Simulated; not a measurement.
CeNi2As2, 5 atoms in the cell. Symmetry: I4/mmm, No. 139, tetragonal system. Conventional cell: a = 4.014 Å, b = 4.014 Å, c = 10.093 Å, α = 90.00°, β = 90.00°, γ = 90.00°. Ce (site symmetry 4/mmm) has 8 As at 3.14 Å and 8 Ni at 3.22 Å as nearest neighbours. As (site symmetry 4mm) is surrounded by 4 Ni at 2.33 Å. Ni (site symmetry -4m2) is surrounded by 4 As at 2.33 Å. The cell is a database's computed one.

```yaml
Program: an electronic-structure code
Task: single point
Functional: PBE
Potentials_or_basis: built-in PAW
Cutoff: "420 eV (not typed: the program's choice for these potentials)"
k_mesh: 9 × 9 × 9
Occupations: gaussian, width 0.011 eV
Spin: collinear spin, ferromagnetic start
Starting_moments: "[1.0, 0.0, 0.0, 1.0, 1.0] μB"
```

Potentials or basis: built-in PAW.

Run with:

```sh
$ dft run input.yaml --threads 2 --pin off --max-ram 5632MiB --backend cpu --events-out ev --progress --plain --runs-dir out
```

Hardware: 2 threads of AMD EPYC 9R45 96-Core Processor (Zen 5), with other jobs on the host.

**Question.** How long does it take, and how much memory?

**Answer.** Run time: 13 s on 2 threads of AMD EPYC 9R45 96-Core Processor (Zen 5) (shared host), peak memory 0.86 GiB. Counts: scf iterations 18, plane waves 1621, k points 75, bands 49.
